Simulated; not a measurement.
AgAu: convergence with ecutfock ratio

Input of the first run (ecutfock ratio 1); the others differ in this setting and in those tied to it:

File input.yaml:

```yaml
crystal:
  lattice:
    - [2.9351665953, 0.0, 0.0]
    - [-1.4675832977, 2.5419288359, 0.0]
    - [0.0, 0.0, 4.69690505]
  atoms:
    - { symbol: Au, position: [0.6666666667, 0.3333333333, 0.0] }
    - { symbol: Ag, position: [0.0, 0.0, 0.5] }
hamiltonian:
  xc: pbe0
  pseudopotentials: { kind: paw }
kpoints:
  mp_grid: { grid: [5, 5, 3] }
scf:
  occupations: { method: gaussian, width: 0.1 }
  exx: { ecutfock_ratio: 1 }
output:
  forces: true
  stress: true
  eigenvalues: true
```

Potentials or basis: built-in PAW.

Launch:

```sh
$ dft run input.yaml --threads 2 --pin off --max-ram 5632MiB --backend cpu --events-out ev --progress --plain --runs-dir out
```

The cell comes from a database or a generator and needn't be the stable form of this composition.

Hardware: 2 threads of Arm Neoverse V1, with other jobs on the host.

Question: The values tried are 1, 2, 3, 4, loosest first. From which on does the energy stay within 1 meV/atom of the tightest run that finished?

Answer: From 2 on.

```tsv
ecutfock ratio	energy less the tightest run, at zero smearing (meV/atom)	SCF cycles	CPU time (s)	peak memory (GiB)
1	115.65	22	17	0.56
2	0.17	22	20	0.65
3	0.00	22	20	0.65
4	0.00	22	20	0.66
```

The tightest run that finished is the yardstick and may itself not be fully converged.

Caveat, for the tightest run too: the k mesh is coarse (spacing up to 0.49 Å⁻¹), so the values aren't converged, least of all with exact exchange. Spin-orbit coupling is left out, which matters for the levels of Au.
